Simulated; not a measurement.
**Trial inputs on FeRh**

All trials start from this input:

```yaml
crystal:
  lattice:
    - [2.99209254, 0.0, 0.0]
    - [0.0, 2.99209254, 0.0]
    - [0.0, 0.0, 2.99209254]
  atoms:
    - { symbol: Fe, position: [0.0, 0.0, 0.0], spin: 4.0 }
    - { symbol: Rh, position: [0.5, 0.5, 0.5], spin: 1.0 }
basis:
  ecutwfc: 420
kpoints:
  mp_grid: { grid: [6, 6, 6] }
hamiltonian:
  xc: pbe
scf:
  occupations: { method: gaussian, width: 0.1 }
  lower_state_search: "off"
output:
  forces: true
  stress: true
  eigenvalues: true
  populations: true
magnetization:
  spin_polarized: true
```

Command:

```bash
dft run input.yaml --threads 1 --pin off --max-ram 1331MiB --backend cpu --events-out ev --progress --plain --runs-dir out
```

The run converges in 22 SCF iterations on 20 irreducible k-points: pressure 3.22 GPa, no gap, cell moment 4.19 μB.

The inputs are trials, many of them unsound on purpose. Their numbers show the effect of the settings and aren't properties of the material. Each trial's input is given as a difference from the reference's; energies are extrapolated to zero smearing where there is one, and pressure is positive in compression. Charged cells sit in a uniform background, and their pressures hang on that convention.

Trial 1:

```diff
 crystal:
+  symmetry: { detect: true }
+total_charge: 2
 basis:
-  ecutwfc: 420
+  ecutwfc: 450
+  xc_grid: 3
 kpoints:
-  mp_grid: { grid: [6, 6, 6] }
+  mp_grid: { grid: [2, 2, 2] }
 hamiltonian:
-  xc: pbe
+  xc: blyp
+  pseudopotentials: { kind: nc, source: vasp }
 scf:
-  occupations: { method: gaussian, width: 0.1 }
+  occupations: { method: gaussian, width: 0.11 }
+  max_iter: 86
```

The program refuses the input:

```text
Error: YAML parse error: error: line 18 column 41: unknown variant `vasp`, expected one of jth, dft, spms
```

Next try, with these keys changed back:

```diff
 hamiltonian:
-  pseudopotentials: { kind: nc, source: vasp }
```

The run converges in 50 SCF iterations on 4 irreducible k-points: pressure 57.58 GPa (with the neutralising background of the charged cell), no gap, cell moment 3.74 μB.